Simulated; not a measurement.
Theory: DFT, PBE, PAW with the program's default frozen-core files, scalar-relativistic.

Fixed geometries (conventional cell, sites, source; prototypes and MP cells may be hypothetical) and settings:

HgI2: Cmc2_1, a = 4.73 Å, b = 7.41 Å, c = 13.94 Å, α = 90.00°, β = 90.00°, γ = 90.00°; Hg 4a (0.500 0.841 0.004), I 4a (0.500 0.589 0.137), I 4a (0.500 0.093 0.871); COD 1535615, reported; 6×6×2 k mesh, smearing 0.03 eV, no spin
SnI2: Fm-3m, a = 7.86 Å, b = 7.86 Å, c = 7.86 Å, α = 90.00°, β = 90.00°, γ = 90.00°; Sn 4a (0.000 0.000 0.000), I 8c (0.250 0.750 0.750); fluorite type, relaxed by us; 11×11×11 k mesh, smearing 0.03 eV, no spin
TiI2: Fm-3m, a = 7.12 Å, b = 7.12 Å, c = 7.12 Å, α = 90.00°, β = 90.00°, γ = 90.00°; Ti 4a (0.000 0.000 0.000), I 8c (0.250 0.750 0.750); fluorite type, relaxed by us; 10×10×10 k mesh, smearing 0.03 eV, no spin
GeI2: Fm-3m, a = 7.56 Å, b = 7.56 Å, c = 7.56 Å, α = 90.00°, β = 90.00°, γ = 90.00°; Ge 4a (0.000 0.000 0.000), I 8c (0.250 0.750 0.750); fluorite type, relaxed by us; 12×12×12 k mesh, smearing 0.05 eV, no spin

Semilocal functionals give too small gaps and can close them; gaps under 0.4 eV may also close off the mesh.

No spin–orbit coupling, which matters for the heavy atoms here.

The table gives the Bader charge on I.

```csv
compound,charge,gap
"HgI2 (Cmc2_1, site a)",-0.19 e,2.02 eV
SnI2 (Fm-3m),?,1.45 eV
TiI2 (Fm-3m),-0.64 e,none
GeI2 (Fm-3m),?,0.79 eV
```

Q: Give the missing entry: row "SnI2 (Fm-3m)", column "charge".

A: -0.49 e.

Q: What belongs in the row "GeI2 (Fm-3m)", column "charge"?

A: -0.39 e.

Cost: 4 timed runs behind this (inputs of 3 to 6 atoms) needed 25 to 64 s of wall time each, on 1 to 2 threads of Arm Neoverse V2 (where recorded). Some hosts were shared, so the times are rough. The program was a development build.
